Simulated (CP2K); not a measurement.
The system is TiP.

```
Ti P
1.0
     4.23391    0.00000    0.00000
    -2.11696    3.66667    0.00000
     0.00000    0.00000    4.87092
Ti P
2 2
Direct
  0.33333 0.66667 0.25000
  0.66667 0.33333 0.75000
  0.66667 0.33333 0.25000
  0.33333 0.66667 0.75000
```

The cell comes from a database or a generator and needn't be the stable form of this composition.

Base run:

```yaml
Program: CP2K 2026.2
Functional: TASK
Potentials_or_basis: POTENTIAL_UZH Ti GTH-SCAN-q12, P GTH-SCAN-q5; TZVP-MOLOPT-SCAN-GTH basis
Density_cutoff: 9184 eV
k_mesh: 7 × 7 × 6
Occupations: fermi-dirac, width 0.1 eV
Spin: no spin polarisation
```

Its results: band gap on the k mesh none (metal or under the smearing width); pressure 4.6 GPa.

Task: The run is repeated on the same cell with these changes: functional from TASK to SCAN. What comes out?

Result: Band gap on the k mesh none (metal or under the smearing width); pressure -0.3 GPa.

Caveats: the basis of atomic orbitals isn't converged, which shifts pressures, moduli and gaps; the potentials were made for another functional, which shifts forces and pressure (some runs).

Wall-clock times with 4 atoms in the input: SCAN band structure, 81 s; TASK band structure, 92 s. They ran on 3 MPI ranks of Arm Neoverse V2. Launch command: `OMP_NUM_THREADS=1 mpirun -n 3 cp2k.psmp -i tip_bands.inp -o tip_bands.out`. Each time covers all that its run computed. The hosts were shared with other jobs, which can slow a run.
